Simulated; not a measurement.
## AlGaN₂: the gap under strain, fitted and tested

Plane-wave DFT, PBE, scalar-relativistic PAW potentials, cutoff 420 eV, no spin-orbit coupling; no spin polarisation. AlGaN₂ in space group P-4m2, a structure that wasn't matched to a measured phase. Uniaxial strain along a; b, c and atoms relaxed (conventional cell); Kohn–Sham gaps sought over the whole zone.

| strain (%) | space group | gap (eV) |
| --- | --- | --- |
| -6.0 | Pmm2 | 2.437 |
| -4.0 | Pmm2 | ? |
| -2.0 | Pmm2 | 2.611 |
| +0.0 | P-4m2 | 2.645 |
| +2.0 | Pmm2 | 2.533 |
| +4.0 | Pmm2 | 2.418 |
| +6.0 | Pmm2 | 2.305 |

Question: Fit the given gaps and predict the missing one.

Answer: Next to zero the slopes are +17 meV per % on the compressed side and -56 on the stretched side. The slope drops at zero, where the strain lowers the symmetry and can split a degenerate edge, with another member setting the gap on each side, so only the side of the missing row is fitted, by a line: E_g = 2.660 +0.0359 ε eV (ε in %; scatter 16 meV). At -4.0 % this gives 2.516 eV; the run gave 2.543 eV, 27 meV away. The fit is rough: the gap bends more over this range than the fit allows.

Cost: about 3.2 core-minutes for the runs cited, on Intel Xeon 6975P-C (Granite Rapids) (shared hosts).